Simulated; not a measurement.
Predict the output of the script below (the Python package of the program (0.2.0)).

The script, `plus_u_sroso3.py`:
```python
'''How the states of SrOsO3 follow the Hubbard U.'''

import warnings

import dft as az
import numpy as np


def count_gap(report):
    # lowest empty less highest filled band, counting bands; zero where they overlap
    return max(report.get('gap_by_band_count_ev') or 0.0, 0.0)

warnings.simplefilter('ignore', az.DeckWarning)

crystal = (
    az.Lattice.cubic(3.992358)
    .space_group(221)
    .atom('Sr', (0.0, 0.0, 0.0))
    .atom('Os', (0.5, 0.5, 0.5))
    .atom('O', (0.5, 0.5, 0.0))
)

base = (
    crystal.calculation()
    .functional('LDA')
    .kpoints(7, 7, 7, center='gamma')
    .occupations('Fermi-Dirac', width=0.15)
    .band_table()
)
rows = []
for u in [1.0, 3.0, 5.0, 7.0]:
    summary = base.hubbard('Os', 'd', u_eff=u).run().report
    shell = summary['hubbard']['n_scf']
    rows.append((u, count_gap(summary), sum(shell) / len(shell), summary['n_iterations']))
print('      U_eff eV  gap by band count eV  Os d occupation (projector)      iterations')
for row in rows:
    print(f'{str(row[0]):>14s}  {row[1]:20.3f}  {row[2]:27.4f}  {row[3]:14d}')
print('eigenvalues of the first occupation matrix at the last U, by spin:')
for channel in summary['hubbard']['n_eig'][0]:
    print('  ', ' '.join(f'{n:.3f}' for n in channel))
```

```console
$ python plus_u_sroso3.py
      U_eff eV  gap by band count eV  Os d occupation (projector)      iterations
           1.0                 0.000                       6.2303               9
           3.0                 0.000                       6.2554               9
           5.0                 0.000                       6.2816               9
           7.0                 0.000                       6.3086               9
eigenvalues of the first occupation matrix at the last U, by spin:
   0.329 0.329 0.832 0.832 0.832
```

Caveats:
- Spin is left out of this run.
- The mesh is modest for a metal, so energies can be off by several to tens of meV an atom and pressures by half a GPa or more; differences at equal mesh fare better.
- A gap by band count of zero or less means overlapping bands, a metal.
- A Hubbard U without spin forces both spins into the same orbitals, which can open a gap or pick a state that a spin-polarised run wouldn't.
- The structure comes from a database of computed cells and needn't be a stable or known phase.
- Levels are Kohn-Sham eigenvalues on this mesh, without spin-orbit coupling.
- Shell occupations and the effect of U depend on the projectors; a run with no .spin step is spin-unpolarised, and each U may end in a state that isn't the lowest.
- The script silences the warnings on its input, which a real study should read.
- Run time: 13 s on 1 thread of Arm Neoverse V1, with other jobs on the host, peak memory 0.41 GiB.

(A comment or docstring line of the script was reworded after the run, the code is as it ran.)
